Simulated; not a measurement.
# ZrO2 with carbon replacing Zr: a ladder of calculations

Cell of run 1: a supercell of ZrO2 (fluorite type, Fm-3m) built from a COD entry (the entry's cell lengths or inner coordinates differ somewhat from later room-temperature determinations), with all atoms left at the host's positions.

```
C Zr O
1.0
     0.00000    5.07000    5.07000
     5.07000    0.00000    5.07000
     5.07000    5.07000    0.00000
C Zr O
1 7 16
Cartesian
  0.0000 0.0000 0.0000
  2.5350 2.5350 0.0000
  2.5350 0.0000 2.5350
  5.0700 2.5350 2.5350
  0.0000 2.5350 2.5350
  2.5350 5.0700 2.5350
  2.5350 2.5350 5.0700
  5.0700 5.0700 5.0700
  1.2675 1.2675 1.2675
  3.8025 3.8025 1.2675
  3.8025 1.2675 3.8025
  6.3375 3.8025 3.8025
  1.2675 3.8025 3.8025
  3.8025 6.3375 3.8025
  3.8025 3.8025 6.3375
  6.3375 6.3375 6.3375
  3.8025 3.8025 3.8025
  6.3375 6.3375 3.8025
  6.3375 3.8025 6.3375
  8.8725 6.3375 6.3375
  3.8025 6.3375 6.3375
  6.3375 8.8725 6.3375
  6.3375 6.3375 8.8725
  8.8725 8.8725 8.8725
```

Atom numbers follow the list; atoms alike are taken as one site, whose name carries the number of the first.

Relaxed positions (PBE, cell held):

```
CELL_PARAMETERS angstrom
0.00000 5.07000 5.07000
5.07000 0.00000 5.07000
5.07000 5.07000 0.00000
ATOMIC_POSITIONS crystal
C 0.00000 0.00000 0.00000
Zr 0.00000 0.00000 0.50000
Zr 0.00000 0.50000 0.00000
Zr 0.00000 0.50000 0.50000
Zr 0.50000 0.00000 0.00000
Zr 0.50000 0.00000 0.50000
Zr 0.50000 0.50000 0.00000
Zr 0.50000 0.50000 0.50000
O 0.12703 0.12703 0.12703
O 0.12703 0.12703 0.61892
O 0.12703 0.61892 0.12703
O 0.12732 0.62423 0.62423
O 0.61892 0.12703 0.12703
O 0.62423 0.12732 0.62423
O 0.62423 0.62423 0.12732
O 0.62423 0.62423 0.62423
O 0.37577 0.37577 0.37577
O 0.37577 0.37577 0.87268
O 0.37577 0.87268 0.37577
O 0.38108 0.87297 0.87297
O 0.87268 0.37577 0.37577
O 0.87297 0.38108 0.87297
O 0.87297 0.87297 0.38108
O 0.87297 0.87297 0.87297
```

All runs are DFT with the program (plane waves and PAW, scalar-relativistic unless spin–orbit coupling is named, Γ-centred meshes, Fermi–Dirac smearing where given) in this cell.

Run 1: PBE, atoms at the host's positions; 420 eV, 3×3×3 k-points, smearing 0.01 eV.
Run 2: PBE, atoms relaxed; 420 eV, 3×3×3 k-points, smearing 0.01 eV.
Run 3: r2SCAN, at the relaxed atoms; 500 eV, 3×3×3 k-points, smearing 0.01 eV.

```tsv
run	Zr2 V_zz (η)	O9 V_zz (η)	O12 V_zz (η)
1	-2.34 (0.48)	5.06 (0.00)	1.06 (0.00)
2	?	?	?
3	-2.34 (0.93)	5.38 (0.00)	0.87 (0.00)
```

V_zz in 10²¹ V/m²; 3 of the 5 sets of like atoms are followed.

(1) Estimate the row of run 2.

Results:

(1) Zr2: -2.42 (0.95); O9: 5.13 (0.00); O12: 0.88 (0.00). It lies nearest to run 3, from whose tensors on these sites it differs by 0.25 at most (largest principal value of the difference, on O9). Taken one at a time, the positions of the atoms (as given or relaxed) move the tensors on these sites by up to 0.63 (largest principal value of the change, on Zr2), the functional (r2SCAN with its higher cutoff) by 0.25 (O9). The defect's own atom has next to no gradient in any run.

The defect repeats with the cell of 24 atoms, so it feels its images: sites between two images don't show the values beside a lone defect, and zeros or small values of η there can come from the images' arrangement. This high-symmetry form of ZrO2 is unstable when cold, to shifts of the oxygen columns, towards the tetragonal form. The symmetry of the cell holds that distortion back, wholly or in part, and it would change the field gradients, the more the larger the distortion. Without spin–orbit coupling (the program notes it for Zr) the gradients can shift by some per cent, and by up to a factor of two, as the program warns. The relaxation keeps the site symmetry m-3m of the start, so the impurity can't leave its site; a distortion that would localise the partly filled state isn't explored. In run 1 the atoms aren't at the calculated equilibrium (largest force 0.39 eV/Å). The cell keeps the host's lattice, at a calculated pressure of 5 GPa in run 2. In runs 1, 2, 3 the defect cell has no gap above 0.1 eV, so the values hang on the smearing and the k-mesh. The run isn't spin-polarised, and a state with spin may lie lower. Runs 2, 3: The symmetry of the start holds C at 2.23 Å from its nearest O, well beyond a usual C–O bond (about 1.4 Å). This is probably a saddle point: let free, the atom would likely move off the site and bind to fewer neighbours, so the values at and beside it aren't those of the real defect.

Time and hardware: 3 timed runs behind this (inputs of 24 atoms) took 8.4 to 21 s of wall time each, on one thread of Intel Xeon 6975P-C (Granite Rapids). Launch command: `dft run input.yaml --threads 1 --pin off --max-ram 3072MiB --backend cpu --events-out ev --progress --plain --runs-dir out`. The machines were shared, and the program was a development build.
